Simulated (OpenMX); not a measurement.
# MgTe under changes of volume

One of the cells (26.787 Å³/atom); the others are scaled copies at fixed shape and fractional positions:

```
CELL_PARAMETERS angstrom
0.00000 2.99208 2.99208
2.99208 0.00000 2.99208
2.99208 2.99208 0.00000
ATOMIC_POSITIONS crystal
Te 0.50000 0.50000 0.50000
Mg 0.00000 0.00000 0.00000
```

The cell comes from a database or a generator and needn't be the stable form of this composition.

- Program: OpenMX 3.8.5
- Functional: PBE
- Potentials or basis: OpenMX 2013 PBE set, Te7.0-s3p2d2f1, Mg7.0-s3p2d1, fixed grid of 45 × 45 × 45 points
- k mesh: 9 × 9 × 9
- Occupations: fermi-dirac, width 0.05 eV
- Spin: no spin polarisation

| volume (Å³/atom) | energy over the lowest point (meV/atom) | gap on the mesh (eV) |
| --- | --- | --- |
| 24.686 | ? | ? |
| 25.211 | 21.13 | 0.56 |
| 25.736 | 10.76 | 0.55 |
| 26.787 | 0.46 | 0.53 |
| 27.312 | 0.00 | 0.51 |
| 27.837 | 2.24 | 0.50 |

**Question.** What does the run at 24.686 Å³/atom give?

**Answer.** Energy over the lowest point 35.73 meV/atom; gap on the mesh 0.57 eV.

Worked out: A Birch-Murnaghan fit of order 3 (a polynomial in V^(-2/3)) to the other rows has its minimum at 27.14 Å³/atom with B0 = V·E''(V) = 45 GPa and B' = 3.6. It gives 35.45 meV/atom at 24.686 Å³/atom, against the run's 35.73. A straight line through the other rows of the gap, of slope -0.615 eV per unit of ln V, extrapolates to 0.57 eV, against the run's 0.57.

Energies are extrapolated to zero smearing.

Caveats: the basis has few d functions beyond the semicore shells, which can make volumes several per cent too large; spin-orbit coupling is left out, which moves the levels of the heavy elements; an odd mesh through Γ misses points on the zone boundary, where band edges often lie; the basis of atomic orbitals isn't converged, which shifts pressures, moduli and gaps.

Run times: 6 timed runs behind this (PBE single point; inputs of 2 atoms) took 52 to 67 s of wall time each (median 64 s), on one thread of Arm Neoverse V2. Launch command: `openmx MgTe.dat -nt 1 > MgTe.std`. The hosts were shared with other jobs.
